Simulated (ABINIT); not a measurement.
A run of ABINIT 10.8.3 (patched build):

run.abi

```
# Datasets: ground state, then fixed potential
ndtset 2

# Pseudopotentials
pp_dirpath "./"
pseudos "Bi.GGA_PBE-JTH.xml, Tl.GGA_PBE-JTH.xml"

# Structure
acell 3*1.0
rprim
    10.7878124477     0.0000000000     0.0000000000
    -5.3939062238     9.3425196309     0.0000000000
     0.0000000000     0.0000000000     6.4132685801
ntypat 2
znucl 83 81
natom 3
typat 1 1 2
xcart
    -0.0000000003     3.2958989876     1.6968777900
     2.8543322517     1.6479494935     1.6968777900
     0.0000000000     0.0000000000     0.0000000000 Angstrom

# Plane-wave basis
ecut 462.593566 eV
pawecutdg 34.0

# Exchange and correlation
ixc -116133

# Bands and occupations
occopt 3
tsmear 0.05 eV

# SCF cycle
nstep 100

# Output
iomode 3
prtwf 0
prteig 0
prtebands 0
enunit 1
prtden1 1

# Dataset 1
kptopt1 1
ngkpt1 6 6 8
nshiftk1 1
shiftk1 0.0 0.0 0.0
nband1 26
tolvrs1 1.0e-9

# Dataset 2: bands along G-M-K-G-A-L-H-A
iscf2 -2
getden2 1
nband2 30
nbdbuf2 2
tolwfr2 1.0e-12
kptopt2 -7
ndivsm2 8
prteig2 1
kptbounds2
     0.0000000000     0.0000000000     0.0000000000
     0.5000000000     0.0000000000     0.0000000000
     0.3333333333     0.3333333333     0.0000000000
     0.0000000000     0.0000000000     0.0000000000
     0.0000000000     0.0000000000     0.5000000000
     0.5000000000     0.0000000000     0.5000000000
     0.3333333333     0.3333333333     0.5000000000
     0.0000000000     0.0000000000     0.5000000000
```

Potentials or basis: JTH PAW PBE v2.0.

Launch:

```bash
$ abinit run.abi > log 2>&1
```

Hardware: 1 thread of Arm Neoverse V1, on a shared host.

Question: Estimate the wall time of this run.

Answer: It took 5.8 min on 1 thread of Arm Neoverse V1 (shared host), peak memory 0.21 GiB. Counts: scf iterations 12, mpi ranks 1, k points 35, bands 26, plane waves 2180.
